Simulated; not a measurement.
# YSe (Fm-3m) in the unnamed code: further runs

One crystal, YSe, is run at these levels: HSE06; tasks: single point, equation of state.

Everything below comes from runs of the unnamed code. Logs are shortened: lines on timing, memory, paths and dates and some standing lists are left out, and cuts for length are marked.

### Step 1. Starting point

Symmetry: Fm-3m, No. 225, cubic system. Conventional cell: a = 5.703 Å, b = 5.703 Å, c = 5.703 Å, α = 90.00°, β = 90.00°, γ = 90.00°. Y (site symmetry m-3m) has 6 Se at 2.85 Å as nearest neighbours. Around Se (site symmetry m-3m) lie 6 Y at 2.85 Å.

### Step 2. Single point, HSE06, 21.79 Å³/atom (volume scaled by 0.94)

Input file input.yaml:

```yaml
crystal:
  lattice:
    - [0.0, 2.793289789, 2.793289789]
    - [2.793289789, 0.0, 2.793289789]
    - [2.793289789, 2.793289789, 0.0]
  atoms:
    - { symbol: "Y", position: [0.5, 0.5, 0.5] }
    - { symbol: Se, position: [0.0, 0.0, 0.0] }
hamiltonian:
  xc: hse06
  pseudopotentials: { kind: paw, partial_waves: polarizable }
kpoints:
  mp_grid: { grid: [5, 5, 5] }
scf:
  occupations: { method: methfessel_paxton, width: 0.1 }
output:
  forces: true
  stress: true
  eigenvalues: true
```

Potentials or basis: unnamed-code PAW polarizable.

On the command line:

```
dft run input.yaml --threads 1 --pin off --max-ram 2560MiB --backend cpu --events-out ev --progress --plain --runs-dir out
```

Log:

```text
Warning: output.stress: scf.convergence.dr2_threshold = 1e-7 eV (the SCF's general default) is looser than the 2e-10 eV advised for a printed stress (1e-10 eV for each atom of the cell: 2). What an SCF threshold leaves in a stress goes as its square root, and in the free energy as the threshold itself, and one threshold admits the most on a small cell: of the crystals measured, under no hybrid functional and no lock of the moments, on runs that ended without the residual-converged pass, on stresses that held no estimate of that error, the worst erred by over 100 MPa in a component at 1e-7 eV an atom and by under 5 at 1e-10. Set scf.convergence.dr2_threshold to 2e-10 eV or tighter. The threshold is an SCF's pass mark: one that does not reach it within its budget of iterations ends unconverged, or closes short of it on a stop that the run arms, and scf.convergence.dr2_threshold's page says what that costs each kind of run
Warning: output.stress: scf.exx.energy_threshold = 1e-6 eV is looser than the 2e-8 eV advised for a stress under a hybrid functional (1e-8 eV for each atom of the cell: 2). Every SCF of the exchange loop can meet its threshold on dr2 while the loop round them stops early: no threshold on dr2 bounds what that leaves in the stress. Set scf.exx.energy_threshold to 2e-8 eV or tighter. The threshold is the loop's pass mark: a loop that does not reach it within its budget of cycles ends unconverged, and scf.exx.energy_threshold's page has the law
Warning: RAYON_NUM_THREADS=1 ignored (pool sized by the plan → 1); use --threads N
Engine: dft, aarch64-unknown-linux-gnu
Pseudopotentials: kind: paw
Pseudopotential: Y, paw, valence charge 11, recommended cutoff 420 eV (normal), Y.paw
Pseudopotential: Se, paw, valence charge 16, recommended cutoff 420 eV (normal), Se.paw
Functional definition: HSE06
  parameter a = 0.25
  parameter omega = 0.11/bohr
  exchange = pbe_x - a*pbe_x_sr(omega) + a*exact_x_sr(omega)
  correlation = pbe_c
Crystal: 2 atoms, lattice volume = 43.589 Å³
Basis set: ecut = 420 eV, 869 PW (Γ), exchange–correlation on 54×54×54 points (8 copies of the dense FFT grid, shifted against one another)
Bands: 18, of which v1, the nominal top of the filled ones, is band 14 counted from 1 (13 counted from 0)
Symmetry: 48 space group operations
Space group: Fm-3m (ITA 225), of the structure as read, at distance tolerance 3.5e-5 Å
k-points: 10 of 125
Non-local potential: Y, projectors of the file, l = 0: 3, l = 1: 2, l = 2: 2, l = 3: 1
Non-local potential: Se, projectors of the file, l = 0: 2, l = 1: 2, l = 2: 3, l = 3: 1
PAW form: soft (Blöchl's): semilocal exchange-correlation on the pseudo side does not see the compensation charge
PAW frozen core: Y, regenerated for the run's functional, and the local potential with it (the file was generated under x = pbe(κ = 0.804, μ = 0.2195149727645171), c = pbe(β = 0.06672455060314922))
PAW frozen core: Se, regenerated for the run's functional, and the local potential with it (the file was generated under x = pbe(κ = 0.804, μ = 0.2195149727645171), c = pbe(β = 0.06672455060314922))
PAW one-centre angular grid: Y, 590 points (default); XC on 64 Gauss nodes
PAW one-centre angular grid: Se, 590 points (default); XC on 64 Gauss nodes
Initial density: superposition of atomic densities (neutral atoms: chi_scale 0, normalization atom), corrected by the library's trained network
Initial wavefunctions: pseudopotential atomic-orbital guess
Functional: x = pbe(κ = 0.804, μ = 0.2195149727645171), c = pbe(β = 0.06672455060314922), warm-up for x = pbe(κ = 0.804, μ = 0.2195149727645171) + 0.25 (exact − pbe) at short range (hse, ω = 0.20786987370883472 Å⁻¹), c = pbe(β = 0.06672455060314922); HSE06 as pw.x's `hse` composes it (authors' and Libxc's form: `xc: wpbeh`)
Partial waves of Se: polarizable
Partial waves of Y: polarizable
SCF iter   1: F=—  HF=-9321.193665 eV  |F-HF|=—  |Δ(HF+E_count)|=         —  Δρ=1.15e-3  dr2=7.42e-4  ethr=1.77e-3  ⟨swp⟩=5.9  Hψ=678  notcnv=0
preconditioner: auto → Kerker (q_TF=auto, 2.519 Å⁻¹)  [metal: Δε(μ)=0.037 eV  Ē_g=9.294 eV  σ=0.100 eV  W_gap=0.31  n_scr=14 (ndim 8)  ℏωp=16.9 eV  f_vac=0.000  D(μ)=3.94/eV (n_scr^D=58)]
SCF iter   2: F=—  HF=-9321.193850 eV  |F-HF|=—  |Δ(HF+E_count)|=   1.84e-4  S|Δr|=    0.00e0  Δρ=6.94e-4  dr2=2.75e-4  ethr=2.75e-6  ⟨swp⟩=4.0  Hψ=502  notcnv=0
SCF iter   3: F=—  HF=-9321.193806 eV  |F-HF|=—  |Δ(HF+E_count)|=   4.33e-5  S|Δr|=    0.00e0  Δρ=3.26e-4  dr2=7.43e-5  ethr=1.02e-6  ⟨swp⟩=2.7  Hψ=328  notcnv=0
iter 4 solved again at ethr=2.21e-8 eV; its pass at ethr=2.75e-7 eV (dr2=5.97e-6 eV) is discarded
SCF iter   4: F=—  HF=-9321.193797 eV  |F-HF|=—  |Δ(HF+E_count)|=   9.08e-6  S|Δr|=    0.00e0  Δρ=1.27e-4  dr2=5.97e-6  ethr=2.21e-8  ⟨swp⟩=2.0  Hψ=722  notcnv=0
SCF iter   5: F=—  HF=-9321.193797 eV  |F-HF|=—  |Δ(HF+E_count)|=   1.02e-7  S|Δr|=    0.00e0  Δρ=3.57e-5  dr2=3.55e-7  ethr=2.21e-8  ⟨swp⟩=3.0  Hψ=383  notcnv=0
SCF iter   6: F=—  HF=-9321.193797 eV  |F-HF|=—  |Δ(HF+E_count)|=   1.33e-7  S|Δr|=    0.00e0  Δρ=7.64e-6  dr2=2.33e-8  ethr=1.32e-9  ⟨swp⟩=3.7  Hψ=459  notcnv=0
SCF iter   7: F=-9321.193797 eV  HF=-9321.193797 eV  |F-HF|=2.27e-10  |Δ(HF+E_count)|=   1.56e-8  S|Δr|=    0.00e0  Δρ=1.60e-6  dr2=6.82e-10  ethr=8.64e-11  ⟨swp⟩=3.3  Hψ=352  notcnv=0
SCF 1 converged in 7 iterations: F = -9321.193797 eV  dr2 = 6.82e-10
Initial density: handed on by an earlier stage of this run
Initial wavefunctions: those handed on with the density
Functional: x = pbe(κ = 0.804, μ = 0.2195149727645171) + 0.25 (exact − pbe) at short range (hse, ω = 0.20786987370883472 Å⁻¹), c = pbe(β = 0.06672455060314922); HSE06 as pw.x's `hse` composes it (authors' and Libxc's form: `xc: wpbeh`)
Exchange kernel: α = 0.2500, screened, ω = 0.2079 Å⁻¹, Wigner–Seitz truncation, v(0) = 1043.6372 eV·Å³, q-mesh 5×5×5, nearest image of the exchange supercell L = 19.75 Å, pair-density grid 15×15×15, without the augmentation charges, whose exchange is taken in its separable form by FFT convolution over the k-point mesh (sized by the pseudopotential files, 24×24×24 at the most), smooth part of the exact exchange by density-matrix convolution
Frozen-core exchange: fock
Partial waves of Se: polarizable
Partial waves of Y: polarizable
iter 1 solved again at ethr=5.08e-5 eV; its pass at ethr=1.00e-1 eV (dr2=1.37e-2 eV) is discarded
SCF iter   1: F=—  HF=-9325.407623 eV  |F-HF|=—  |Δ(HF+E_count)|=         —  Δρ=4.68e-3  dr2=1.79e-2  ethr=5.08e-5  ⟨swp⟩=4.5  Hψ=935  notcnv=0
preconditioner: auto → none  [insulator: Δε(μ)=0.325 eV  Ē_g=10.840 eV  σ=0.100 eV  W_gap=0.62  n_scr=14 (ndim 8)  ℏωp=16.9 eV  f_vac=0.000  D(μ)=4.11/eV (n_scr^D=58)]
SCF iter   2: F=—  HF=-9325.401570 eV  |F-HF|=—  |Δ(HF+E_count)|=   6.05e-3  S|Δr|=    0.00e0  Δρ=2.43e-3  dr2=1.51e-3  ethr=5.08e-5  ⟨swp⟩=3.0  Hψ=472  notcnv=0
SCF iter   3: F=—  HF=-9325.401816 eV  |F-HF|=—  |Δ(HF+E_count)|=   2.45e-4  S|Δr|=    0.00e0  Δρ=1.18e-3  dr2=3.19e-4  ethr=5.30e-6  ⟨swp⟩=3.0  Hψ=387  notcnv=0
SCF iter   4: F=—  HF=-9325.401755 eV  |F-HF|=—  |Δ(HF+E_count)|=   6.03e-5  S|Δr|=    0.00e0  Δρ=2.92e-4  dr2=6.51e-5  ethr=1.18e-6  ⟨swp⟩=3.0  Hψ=369  notcnv=0
SCF iter   5: F=-9325.401731 eV  HF=-9325.401734 eV  |F-HF|=2.79e-6  |Δ(HF+E_count)|=   2.14e-5  S|Δr|=    0.00e0  Δρ=7.10e-5  dr2=2.94e-6  ethr=2.40e-7  ⟨swp⟩=3.0  Hψ=386  notcnv=0
SCF 2 stopped early in 5 iterations: F = -9325.401731 eV  dr2 = 2.94e-6
hybrid outer 1: dexx = +7.466e-3 eV, tail = 8.89e-5 eV
Exchange kernel: α = 0.2500, screened, ω = 0.2079 Å⁻¹, Wigner–Seitz truncation, v(0) = 1043.6372 eV·Å³, q-mesh 5×5×5, nearest image of the exchange supercell L = 19.75 Å, pair-density grid 15×15×15, without the augmentation charges, whose exchange is taken in its separable form by FFT convolution over the k-point mesh (sized by the pseudopotential files, 24×24×24 at the most), smooth part of the exact exchange by density-matrix convolution
Frozen-core exchange: fock
Partial waves of Se: polarizable
Partial waves of Y: polarizable
SCF iter   1: F=—  HF=-9325.402584 eV  |F-HF|=—  |Δ(HF+E_count)|=         —  Δρ=1.06e-4  dr2=5.29e-6  ethr=1.65e-6  ⟨swp⟩=4.6  Hψ=440  notcnv=0
preconditioner: auto → none  [insulator: Δε(μ)=0.322 eV  Ē_g=10.747 eV  σ=0.100 eV  W_gap=0.58  n_scr=14 (ndim 8)  ℏωp=16.9 eV  f_vac=0.000  D(μ)=4.00/eV (n_scr^D=58)]
SCF iter   2: F=—  HF=-9325.402585 eV  |F-HF|=—  |Δ(HF+E_count)|=   5.72e-7  S|Δr|=    0.00e0  Δρ=6.38e-5  dr2=8.75e-7  ethr=1.88e-8  ⟨swp⟩=3.9  Hψ=491  notcnv=0
SCF iter   3: F=—  HF=-9325.402585 eV  |F-HF|=—  |Δ(HF+E_count)|=   3.01e-8  S|Δr|=    0.00e0  Δρ=2.82e-5  dr2=1.32e-7  ethr=3.13e-9  ⟨swp⟩=3.1  Hψ=359  notcnv=0
SCF iter   4: F=—  HF=-9325.402585 eV  |F-HF|=—  |Δ(HF+E_count)|=   2.18e-8  S|Δr|=    0.00e0  Δρ=9.05e-6  dr2=1.84e-8  ethr=4.87e-10  ⟨swp⟩=3.4  Hψ=414  notcnv=0
SCF iter   5: F=-9325.402585 eV  HF=-9325.402585 eV  |F-HF|=1.48e-9  |Δ(HF+E_count)|=   1.28e-9  S|Δr|=    0.00e0  Δρ=3.25e-6  dr2=2.53e-9  ethr=6.62e-11  ⟨swp⟩=3.5  Hψ=451  notcnv=0
SCF 3 converged in 5 iterations: F = -9325.402585 eV  dr2 = 2.53e-9
  Residual-converged pass: ⟨swp⟩=3.2  Hψ=386  notcnv=0  max |occ|·‖R‖ = 2.4e-6 eV (tolerance 2.4e-6 eV)  dr2=2.53e-9  dr2_onsite=4.54e-10  max |Δocc| = 2.0e-11
hybrid outer 2: dexx = +3.352e-6 eV, tail = 2.87e-8 eV, Δε = 5.25e-3 eV (about 1.30e-4 eV left of the loop's levels)
hybrid SCF converged: 2 outer / 10 inner (+7 warm-up), last move |dexx| = 3.35e-6 eV, tail = 2.87e-8 eV
Stability not checked: this state was not tested for a lower state beside it, because the functional holds exact exchange (a hybrid, or Hartree-Fock), whose exchange loop this test does not read (fock_operator; see scf.lower_state_search)
Free energy (F): -9325.402585 eV
Frozen-core exchange: fock
Harris-Foulkes:  -9325.402585 eV  (|F-HF|=1.48e-9)
Internal energy: -9325.396353 eV  (E = F + TS)
E sigma→0 (E₀):  -9325.401027 eV
Entropy (-TS):   -0.006232 eV (-3.116 meV/atom)
Fermi energy:    14.254897 eV
--- Per-component energies (eV) ---
  E_band       = -469.945119
  E_kinetic    = 429.570060
  E_local      = -2779.377818  (includes V_loc(G=0)·N_el)
  E_nonlocal   = -547.318948
  E_hartree    = 1314.796800
  E_xc         = -225.447134
  E_vxc        = -240.957804  (∫ρ·V_xc dr)
  E_exx        = -95.900079  (= α·E_x^exact, valence–valence)
  E_paw        = -4698.280557  (= ΣΔE_a)
  E_vpaw       = 230.344811  (= ΣTr[D̂ρ^β])
  E_aug_tail   = -0.000596  (compensation charges beyond the density's cutoff)
  E_ewald      = -2721.986510
  E_core_change = -1.451574  (= ΣΔE_core)
  E_smearing   = -0.006232  (= −TS)
  E_closure    = 0.000002  (closes the sum)
  Σ components = -9325.402585   (vs F -9325.402585, Δ=-1.82e-12)
--- Forces (eV/Å), atoms counted from 1 ---
  atom   1  Y      0.00000000     0.00000000     0.00000000
  atom   2  Se     0.00000000    -0.00000000     0.00000000
  max |Σ_I F_I| component: 2.95e-29 eV/Å
--- Stress (GPa, compression-positive) ---
        8.105809       0.000000      -0.000000
       -0.000000       8.105809      -0.000000
        0.000000      -0.000000       8.105809
  P = ⅓ Tr σ = 8.1058 GPa (81.058 kbar)
--- Band table (eV; the first three rows and the last of 10) ---
  k-point 0: bands = ["-39.2624", "-39.2624", "-39.2529", "-39.2529", "-39.2529", "-32.7750", "-11.4187", "-11.4187", "-11.4187", "-3.1981", "10.4291", "10.4291", "10.4291", "13.9425", "13.9425", "13.9425", "15.0096", "15.0096"]
  k-point 1: bands = ["-39.2624", "-39.2624", "-39.2528", "-39.2528", "-39.2528", "-32.7649", "-11.5933", "-11.4262", "-11.4262", "-2.7220", "8.3568", "9.3738", "9.3738", "14.2976", "14.7458", "14.7458", "16.8619", "16.8619"]
  k-point 2: bands = ["-39.2624", "-39.2624", "-39.2527", "-39.2526", "-39.2526", "-32.7486", "-11.8541", "-11.4381", "-11.4381", "-1.8638", "6.1658", "8.3184", "8.3184", "15.4122", "16.5679", "16.5679", "18.0810", "19.9997"]
  k-point 9: bands = ["-39.2629", "-39.2623", "-39.2528", "-39.2526", "-39.2524", "-32.7372", "-11.7217", "-11.6045", "-11.5232", "-2.0952", "7.2071", "8.2783", "8.2957", "14.2642", "16.2786", "17.1227", "18.0129", "18.7631"]
```

Wall time 27 s (1 thread of Arm Neoverse V1, shared host); peak memory 1 GiB.

Results:

* Free energy: -9325.4026 eV
* Pressure: 8.1 GPa
* Band gap on the k mesh: none (metal or under the smearing width)

Caveat: the k mesh is coarse (spacing up to 0.39 Å⁻¹), so the values aren't converged, least of all with exact exchange; the PAW data sets come from PBE, with cores solved anew for the run's functional, which leaves a small shift of forces and pressure; the thresholds are loose for stress.

### Step 3. Single point, HSE06, 22.26 Å³/atom (volume scaled by 0.96)

input.yaml, as its differences from that of step 2:

```diff
@@ -2,5 +2,5 @@
   lattice:
-    - [0.0, 2.793289789, 2.793289789]
-    - [2.793289789, 0.0, 2.793289789]
-    - [2.793289789, 2.793289789, 0.0]
+    - [0.0, 2.812961492, 2.812961492]
+    - [2.812961492, 0.0, 2.812961492]
+    - [2.812961492, 2.812961492, 0.0]
   atoms:
```

Potentials or basis: unnamed-code PAW polarizable.

On the command line:

```
dft run input.yaml --threads 1 --pin off --max-ram 2560MiB --backend cpu --events-out ev --progress --plain --runs-dir out
```

Run time: 26 s. Hardware: 1 thread of Arm Neoverse V1, shared host; peak memory 1 GiB.

Results (log left out):

- Free energy: -9325.4425 eV
- Pressure: 5.7 GPa
- Band gap on the k mesh: none (metal or under the smearing width)

Caveat: the k mesh is coarse (spacing up to 0.39 Å⁻¹), so the values aren't converged, least of all with exact exchange; the PAW data sets come from PBE, with cores solved anew for the run's functional, which leaves a small shift of forces and pressure; the thresholds are loose for stress.

### Step 4. Single point, HSE06, 22.72 Å³/atom (volume scaled by 0.98)

input.yaml, as its differences from that of step 3:

```diff
@@ -2,5 +2,5 @@
   lattice:
-    - [0.0, 2.812961492, 2.812961492]
-    - [2.812961492, 0.0, 2.812961492]
-    - [2.812961492, 2.812961492, 0.0]
+    - [0.0, 2.8323618395, 2.8323618395]
+    - [2.8323618395, 0.0, 2.8323618395]
+    - [2.8323618395, 2.8323618395, 0.0]
   atoms:
```

On the command line:

```
dft run input.yaml --threads 1 --pin off --max-ram 2560MiB --backend cpu --events-out ev --progress --plain --runs-dir out
```

Run time: 27 s. Hardware: 1 thread of Arm Neoverse V1, shared host; peak memory 1 GiB.

Results (log left out):

```
Free energy            : -9325.4693 eV
Pressure               : 3.6 GPa
Band gap on the k mesh : none (metal or under the smearing width)
```

Caveat: the k mesh is coarse (spacing up to 0.38 Å⁻¹), so the values aren't converged, least of all with exact exchange; the PAW data sets come from PBE, with cores solved anew for the run's functional, which leaves a small shift of forces and pressure; the thresholds are loose for stress.

### Step 5. Single point, HSE06, 23.19 Å³/atom

input.yaml, as its differences from that of step 4:

```diff
@@ -2,5 +2,5 @@
   lattice:
-    - [0.0, 2.8323618395, 2.8323618395]
-    - [2.8323618395, 0.0, 2.8323618395]
-    - [2.8323618395, 2.8323618395, 0.0]
+    - [0.0, 2.8515, 2.8515]
+    - [2.8515, 0.0, 2.8515]
+    - [2.8515, 2.8515, 0.0]
   atoms:
```

On the command line:

```
dft run input.yaml --threads 1 --pin off --max-ram 2560MiB --backend cpu --events-out ev --progress --plain --runs-dir out
```

Wall time 27 s (1 thread of Arm Neoverse V1, shared host); peak memory 1 GiB.

Results (log left out):

| Item | Value |
| --- | --- |
| Free energy | -9325.4843 eV |
| Pressure | 1.6 GPa |
| Band gap on the k mesh | none (metal or under the smearing width) |

Caveat: the k mesh is coarse (spacing up to 0.38 Å⁻¹), so the values aren't converged, least of all with exact exchange; the PAW data sets come from PBE, with cores solved anew for the run's functional, which leaves a small shift of forces and pressure; the thresholds are loose for stress.

### Step 6. Single point, HSE06, 23.65 Å³/atom (volume scaled by 1.02)

input.yaml, as its differences from that of step 5:

```diff
@@ -2,5 +2,5 @@
   lattice:
-    - [0.0, 2.8515, 2.8515]
-    - [2.8515, 0.0, 2.8515]
-    - [2.8515, 2.8515, 0.0]
+    - [0.0, 2.8703846563, 2.8703846563]
+    - [2.8703846563, 0.0, 2.8703846563]
+    - [2.8703846563, 2.8703846563, 0.0]
   atoms:
```

Potentials or basis: unnamed-code PAW polarizable.

On the command line:

```
dft run input.yaml --threads 1 --pin off --max-ram 2560MiB --backend cpu --events-out ev --progress --plain --runs-dir out
```

Run time: 28 s. Hardware: 1 thread of Arm Neoverse V1, shared host; peak memory 1 GiB.

The run converged. Its results:

* Free energy: -9325.4886 eV
* Pressure: -0.1 GPa
* Band gap on the k mesh: none (metal or under the smearing width)

Caveat: the k mesh is coarse (spacing up to 0.38 Å⁻¹), so the values aren't converged, least of all with exact exchange; the PAW data sets come from PBE, with cores solved anew for the run's functional, which leaves a small shift of forces and pressure; the thresholds are loose for stress.

### Step 7. Single point, HSE06, 24.11 Å³/atom (volume scaled by 1.04)

input.yaml, as its differences from that of step 6:

```diff
@@ -2,5 +2,5 @@
   lattice:
-    - [0.0, 2.8703846563, 2.8703846563]
-    - [2.8703846563, 0.0, 2.8703846563]
-    - [2.8703846563, 2.8703846563, 0.0]
+    - [0.0, 2.88902404, 2.88902404]
+    - [2.88902404, 0.0, 2.88902404]
+    - [2.88902404, 2.88902404, 0.0]
   atoms:
```

On the command line:

```
dft run input.yaml --threads 1 --pin off --max-ram 2560MiB --backend cpu --events-out ev --progress --plain --runs-dir out
```

Run time: 27 s. Hardware: 1 thread of Arm Neoverse V1, shared host; peak memory 1 GiB.

It converged, with:

* Free energy: -9325.4835 eV
* Pressure: -1.7 GPa
* Band gap on the k mesh: none (metal or under the smearing width)

Caveat: the k mesh is coarse (spacing up to 0.38 Å⁻¹), so the values aren't converged, least of all with exact exchange; the PAW data sets come from PBE, with cores solved anew for the run's functional, which leaves a small shift of forces and pressure; the thresholds are loose for stress.

### Step 8. Single point, HSE06, 24.58 Å³/atom (volume scaled by 1.06)

input.yaml, as its differences from that of step 7:

```diff
@@ -2,5 +2,5 @@
   lattice:
-    - [0.0, 2.88902404, 2.88902404]
-    - [2.88902404, 0.0, 2.88902404]
-    - [2.88902404, 2.88902404, 0.0]
+    - [0.0, 2.9074259631, 2.9074259631]
+    - [2.9074259631, 0.0, 2.9074259631]
+    - [2.9074259631, 2.9074259631, 0.0]
   atoms:
@@ -19 +19,5 @@
   eigenvalues: true
+  write_density: true
+  write_potential: true
+  elf: true
+  volumetric_format: npy
```

On the command line:

```
dft run input.yaml --threads 1 --pin off --max-ram 2560MiB --backend cpu --events-out ev --progress --plain --runs-dir out
```

Wall time 27 s (1 thread of Arm Neoverse V1, shared host); peak memory 1 GiB.

It converged, with:

| Property | Result |
| --- | --- |
| Free energy | -9325.4697 eV |
| Pressure | -3.1 GPa |
| Band gap on the k mesh | none (metal or under the smearing width) |

Caveat: the k mesh is coarse (spacing up to 0.37 Å⁻¹), so the values aren't converged, least of all with exact exchange; the PAW data sets come from PBE, with cores solved anew for the run's functional, which leaves a small shift of forces and pressure; the thresholds are loose for stress.

### Step 9. Equation of state, HSE06

Potentials or basis: unnamed-code PAW polarizable.

This step only gathers the single runs of the series.

What came out:

- Equilibrium volume: 23.62 Å³/atom
- Bulk modulus: 84 GPa
- Pressure derivative of the bulk modulus: 4.4

Energy against volume, from the lowest point:
```tsv
volume (Å³/atom)	energy (meV/atom)
21.795	43.02
22.258	23.07
22.722	9.68
23.186	2.19
23.649	0.00
24.113	2.59
24.577	9.45
```

Caveat: the k mesh is coarse (spacing up to 0.38 Å⁻¹), so the values aren't converged, least of all with exact exchange; the PAW data sets were made with another functional, which shifts forces and pressure a little. Zero-point motion and thermal expansion aren't in these numbers.

### Step 10. For comparison

An earlier run on the cell as given: functional PBE; potentials or basis unnamed-code PAW; cutoff 420 eV (not typed: the program's choice for these potentials); k mesh 8 × 8 × 8; occupations fermi-dirac, width 0.05 eV; no spin polarisation.

- Pressure: 3.1 GPa
- Band gap on the k mesh: none (metal or under the smearing width)
